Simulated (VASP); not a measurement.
KFeF3:

```
CELL_PARAMETERS angstrom
4.11980 0.00000 0.00000
0.00000 4.11980 0.00000
0.00000 0.00000 4.11980
ATOMIC_POSITIONS crystal
Fe 0.00000 0.00000 0.00000
K 0.50000 0.50000 0.50000
F 0.00000 0.00000 0.50000
F 0.00000 0.50000 0.00000
F 0.50000 0.00000 0.00000
```

* Program: VASP 6.6.1
* Task: relaxation of cell and atoms
* Functional: BLYP
* Potentials or basis: VASP PAW PBE potentials, release 64 (Fe, K_sv, F)
* Cutoff: 600 eV
* k mesh: 5 × 5 × 5
* Occupations: fermi-dirac, width 0.05 eV
* Spin: collinear spin, ferromagnetic start
* Starting moments: [3.0, 0.0, 0.0, 0.0, 0.0] μB

At the start: pressure 4.1 GPa; volume 13.98 Å³/atom.

How do energy, volume and symmetry change on relaxing?

Over 3 steps the energy falls by 9.7 meV/atom and the volume is 14.78 Å³/atom (+5.7 %); space group Pm-3m (No. 221, to 0.05 Å); moment 4.00 μB per cell.

Step by step:
| step | energy change (eV) | largest force (eV/Å) | pressure (GPa) | volume (Å³) |
| --- | --- | --- | --- | --- |
| 1 | 0.0000 | 0.0000 | 4.10 | 69.92 |
| 2 | -0.0483 | 0.0000 | 0.25 | 73.61 |
| 3 | -0.0485 | 0.0000 | 0.02 | 73.89 |

Final structure:
```
Fe K F
1.0
     4.19625    0.00000    0.00000
     0.00000    4.19625    0.00000
     0.00000    0.00000    4.19625
Fe K F
1 1 3
Cartesian
  0.0000 0.0000 0.0000
  2.0981 2.0981 2.0981
  0.0000 0.0000 2.0981
  0.0000 2.0981 0.0000
  2.0981 0.0000 0.0000
```

Caveat: the PAW data sets were made with another functional, which shifts forces and pressure a little; a cell with one magnetic atom can't hold antiferromagnetic order, which such compounds often take.

Timing: the BLYP cell relaxation behind this (5 atoms in its input) needed 2.1 min (wall time) on one MPI rank of Intel Xeon 6975P-C (Granite Rapids). Command: `mpirun -np 1 vasp_std > vasp.out`. The host was shared, so the time is rough.
